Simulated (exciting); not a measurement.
## AlP: single point with PBE

The system is AlP.

```
CELL_PARAMETERS angstrom
0.00000 2.72550 2.72550
2.72550 0.00000 2.72550
2.72550 2.72550 0.00000
ATOMIC_POSITIONS crystal
P 0.75000 0.75000 0.75000
Al 0.00000 0.00000 0.00000
```

```yaml
Program: exciting sodium
Task: single point
Functional: PBE
Potentials_or_basis: all-electron LAPW+lo, shipped species files, valence relativity iora*
rgkmax: 6.5
k_mesh: 5 × 5 × 5, shifted
Occupations: gaussian, width 0.01 eV
Spin: no spin polarisation
outputlevel: low
gmaxvr_cutoff_of_density_and_potential: 14 1/bohr
lmaxapw_and_lmaxmat: 10
lmaxvr: 8
nempty: 10
Valence_relativity: iora*
epsengy: 1e-05 Ha
epspot: 1e-05 Ha
maxscl: 60
Muffin-tin_radii: P 2.0, Al 2.0 bohr
```

```yaml
Band_gap_on_the_k_mesh: 1.82 eV, indirect (least direct gap 3.34 eV)
```

Levels at points of the mesh, in eV from the valence-band top:
```tsv
k point	band 5	band 6	band 7	band 8	band 9	band 10
(0.00, 0.00, 0.00)	0.00	0.00	0.00	3.34	4.57	4.57
```

Wall time 17 s on 4 threads of Intel(R) Xeon(R) Platinum 8488C (Sapphire Rapids) (shared host), peak memory 0.14 GiB.

The gap isn't set beside the measured one, since this odd mesh misses points on the zone boundary.

Caveat: an odd mesh through Γ misses points on the zone boundary, where band edges often lie.
